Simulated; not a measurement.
**Infrared modes and screening in AlGaAs2 (R3m)**

Perturbation theory with PBEsol in a plane-wave code on the PBEsol cell, ground state and force constants on a 6×6×6 mesh. (Simulation; spin polarisation is off.)

Space group R3m (No. 160), trigonal; a = 4.010 Å, c = 19.612 Å in the conventional setting, 22.76 Å³ an atom. Al is surrounded by 4 As at 2.45–2.46 Å; Ga is surrounded by 4 As at 2.45–2.46 Å; As is surrounded by 3 Ga at 2.46 Å and 1 Al at 2.46 Å; As is surrounded by 3 Al at 2.45 Å and 1 Ga at 2.45 Å.

```xyz
4
Lattice="2.0050 1.1576 6.5375 -2.0050 1.1576 6.5375 0.0000 -2.3152 6.5375" Properties=species:S:1:pos:R:3 pbc="T T T"
Al    0.0000    0.0000   19.6069
Ga    0.0000    0.0000    9.8083
As    0.0000    0.0000    2.4519
As    0.0000    0.0000   12.2610
```

Optical modes without the longitudinal term:
```
ω (cm⁻¹)  degeneracy  IR intensity, summed over the level ((D/Å)²/amu)
      63           2                                              0.01
     207           1                                              0.01
     243           1                                              2.32
     254           2                                              5.25
     355           2                                             10.74
     358           1                                              6.17
```

All optical modes at Γ are real, from 63 to 358 cm⁻¹ without the longitudinal term; this says nothing of other wave vectors. With the long-range field the highest mode reaches 376 cm⁻¹. The program warns that the force constants, and all that is formed from them, aren't settled on this k mesh. Of the real levels 6 are infrared active, the strongest at 355 cm⁻¹.

ε∞: 11.69 along x and y, 11.44 along z. With the ions relaxed, ε⁰ is 13.7 along x and y, 13.5 along z. Born charges, averaged over directions: Al +2.10, Ga +2.18, As -2.16 to -2.12 e.

Wall-clock times: PBE band structure (4 atoms), 10 s; PBE relaxation (4 atoms), 11 s; PBEsol relaxation (4 atoms), 15 s; PBEsol phonon run, 3.2 min. They ran on 2 threads of Arm Neoverse V2. Launch command: `dft run input.yaml --threads 2 --pin off --max-ram 2211MiB --backend cpu --events-out ev --progress --plain --runs-dir out`. Each time covers all that its run computed. The hosts were shared with other jobs. The program was a development build.
